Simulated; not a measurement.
The system is TiClO.

```
Ti Cl O
1.0
     3.38000    0.00000    0.00000
     0.00000    3.79000    0.00000
     0.00000    0.00000    8.03000
Ti Cl O
2 2 2
Direct
  0.50000 0.00000 0.87800
  0.00000 0.50000 0.12200
  0.00000 0.00000 0.68000
  0.50000 0.50000 0.32000
  0.00000 0.00000 0.06500
  0.50000 0.50000 0.93500
```

| Item | Value |
| --- | --- |
| Program | unnamed code |
| Task | relaxation of cell and atoms |
| Functional | RPBE |
| Dispersion | D3(BJ) |
| Potentials or basis | built-in PAW |
| Cutoff | 420 eV (not typed: the program's choice for these potentials) |
| k mesh | 8 × 7 × 4 |
| Occupations | fermi-dirac, width 0.05 eV |
| Spin | no spin polarisation |

At the start: volume 17.14 Å³/atom.

Where does the relaxation end?

It ends after 13 steps and the volume is 14.62 Å³/atom (-14.7 %); space group Pmmn (No. 59, to 0.05 Å).

The path:
| step | energy change (eV) | largest force (eV/Å) | volume (Å³) |
| --- | --- | --- | --- |
| 1 | 0.0000 | 2.5405 | 102.87 |
| 2 | -0.6491 | 1.0431 | 97.52 |
| 3 | -0.9774 | 0.7891 | 93.66 |
| 4 | -1.0883 | 0.7168 | 89.66 |
| 5 | -1.2489 | 0.1292 | 89.86 |
| 6 | -1.2992 | 0.1861 | 89.12 |
| 7 | -1.3069 | 0.1101 | 88.58 |
| 8 | -1.3082 | 0.0513 | 88.13 |
| 9 | -1.3084 | 0.0048 | 88.17 |
| 10 | -1.3085 | 0.0004 | 88.13 |
| 11 | -1.3011 | 0.0011 | 88.13 |
| 12 | -1.3021 | 0.0088 | 87.70 |
| 13 | -1.3014 | 0.0089 | 87.70 |

Final structure:
```
Ti Cl O
1.0
     3.11288    0.00000    0.00000
     0.00000    3.92336    0.00000
     0.00000    0.00000    7.18102
Ti Cl O
2 2 2
Direct
  0.50000 0.00000 0.90745
  0.00000 0.50000 0.09255
  0.00000 0.00000 0.65996
  0.50000 0.50000 0.34004
  0.00000 0.00000 0.09288
  0.50000 0.50000 0.90712
```

Caveat: the plane-wave basis is chosen anew once the cell has moved, so the energies of steps on either side of that aren't comparable; the volume moved by -15 % from the deposited cell, more than functionals usually miss; the PAW data sets come from PBE, with cores solved anew for the run's functional, which leaves a small shift of forces and pressure.

The RPBE+D3(BJ) cell relaxation behind this (6 atoms in its input) needed 2.1 min (wall time) on 2 threads of Intel Xeon at 2.5 GHz (Skylake/Cascade Lake), with a peak memory of 0.51 GiB. Command: `dft run input.yaml --threads 2 --pin off --max-ram 5632MiB --backend cpu --events-out ev --progress --plain --runs-dir out`. The host was shared, so the time is rough. The program was a development build.
